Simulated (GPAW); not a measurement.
Wanted: an ASE script for a GPAW 26.7.0 run.

- Task: relaxation of cell and atoms
- Functional: PBEsol
- Dispersion: D3(BJ)
- Potentials or basis: PAW data sets generated in the run's folder for this functional
- Cutoff: 800 eV
- Basis: pw
- k mesh: 6 × 6 × 6
- Occupations: fermi-dirac, width 0.05 eV
- Spin: no spin polarisation
- Maxiter: 150
- Optimizer: BFGS
- Fmax: 0.02 eV/Å
- Max steps: 60
- Convergence: density=1e-05 forces=0.0001

Crystal: SrNbO3.

```
CELL_PARAMETERS angstrom
4.06969 0.00000 0.00000
0.00000 4.06969 0.00000
0.00000 0.00000 4.06969
ATOMIC_POSITIONS crystal
Nb 0.00000 0.00000 0.00000
Sr 0.50000 0.50000 0.50000
O 0.50000 0.00000 0.00000
O 0.00000 0.00000 0.50000
O 0.00000 0.50000 0.00000
```

The cell comes from a database or a generator and needn't be the stable form of this composition.

The input as run:

run.py

```python
from ase import Atoms
from ase.calculators.mixing import SumCalculator
from ase.filters import FrechetCellFilter
from ase.io import write
from ase.optimize import BFGS
from dftd3.ase import DFTD3
from gpaw import GPAW, PW, setup_paths

setup_paths.insert(0, '.')

atoms = Atoms(['Nb', 'Sr', 'O', 'O', 'O'],
              cell=[[4.0696897567, 0.0, 0.0],
                    [0.0, 4.0696897567, 0.0],
                    [0.0, 0.0, 4.0696897567]],
              scaled_positions=[[0.0, 0.0, 0.0],
                                [0.5, 0.5, 0.5],
                                [0.5, 0.0, 0.0],
                                [0.0, 0.0, 0.5],
                                [0.0, 0.5, 0.0]],
              pbc=True)

calc = GPAW(mode=PW(800),
            xc='PBEsol',
            kpts={'size': (6, 6, 6), 'gamma': True},
            occupations={'name': 'fermi-dirac', 'width': 0.05},
            nbands=37,
            convergence={'density': 1e-05, 'forces': 0.0001},
            maxiter=150,
            txt='gpaw.txt')
atoms.calc = SumCalculator([calc, DFTD3(method='pbesol', damping='d3bj')])
opt = BFGS(FrechetCellFilter(atoms), trajectory='relax.traj', logfile='-')
done = opt.run(fmax=0.02, steps=60)
calc.write('gs.gpw')
write('result.traj', atoms)
print('Converged:', done)
print('Cell:', atoms.cell.cellpar().round(4))
print('Volume:', round(atoms.get_volume(), 4))
print(atoms.get_scaled_positions().round(5))
```

Potentials or basis: PAW data sets generated in the run's folder for this functional, pw.

Run with:

```sh
$ gpaw-setup -f PBEsol Nb O Sr
$ OMP_NUM_THREADS=1 python run.py
```

It gave:

```yaml
Relaxed_volume: 12.68 Å³/atom
Relaxed_cell: a = 3.987 Å, b = 3.987 Å, c = 3.987 Å, α = 90.00°, β = 90.00°, γ = 90.00°
Space_group_after_relaxing_to_0.05_Å: Pm-3m (No. 221)
Energy_gained_by_relaxing: 27.6 meV/atom
Ionic_steps: 4
Pressure_after_relaxing: -0.1 GPa
Band_gap_on_the_k_mesh: none (metal or under the smearing width)
Dispersion_energy_per_atom: -0.264 eV
```

Caveat: the real-space grid changes only in steps as the cell moves; an odd number of electrons without spin polarisation forces a metal; a magnetic or distorted state may lie lower; pairwise dispersion overbinds metals, which lowers pressure and volume.

Run time: 2.3 min on 1 thread of Arm Neoverse V2, with other jobs on the host, peak memory 0.33 GiB.
